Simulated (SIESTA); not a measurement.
The system is HgS.

```
CELL_PARAMETERS angstrom
0.00000 2.79076 2.79076
2.79076 0.00000 2.79076
2.79076 2.79076 0.00000
ATOMIC_POSITIONS crystal
Hg 0.00000 0.00000 0.00000
S 0.50000 0.50000 0.50000
```

Measurements of this composition are mostly on another form, of space group No. 152.

Program: SIESTA 5.4.2. Alike in all runs: task band structure; no spin polarisation; cell as given; k mesh 8 × 8 × 8; smearing fermi-dirac 0.05 eV; grid cutoff 800 Ry; energy shift 0.003 Ry.

Question: Order these runs on this cell by their pressure, lowest first.
A. level vdW-DF-cx; potentials or basis PseudoDojo 0.4 standard (PBE files), DZP (energy shift 0.003 Ry; two zetas on semicore shells)
B. level LDA; potentials or basis PseudoDojo 0.4 standard (LDA files), DZP (energy shift 0.003 Ry; two zetas on semicore shells)
C. level BLYP; potentials or basis PseudoDojo 0.4 standard (PBE files), DZP (energy shift 0.003 Ry; two zetas on semicore shells)

Answer: B (-7.1 GPa), A (-3.6 GPa), C (5.4 GPa).

Caveats: short orbitals over semicore shells can move pressures by several GPa; the basis of atomic orbitals isn't converged, which shifts pressures, moduli and gaps; the potentials were made for another functional, which shifts forces and pressure (some runs).

Wall times with 2 atoms in the input: LDA band structure, 17 s on one thread of Intel Xeon 6975P-C (Granite Rapids); BLYP band structure, 30 s on one thread of AMD EPYC 7R43 (Zen 3); vdW-DF-cx band structure, 62 s on one thread of AMD EPYC 7R43 (Zen 3). Launch command of the longest: `siesta < HgS.fdf > HgS.out 2>&1`. This isn't a like-for-like benchmark. The hosts were shared with other jobs, which can slow a run.
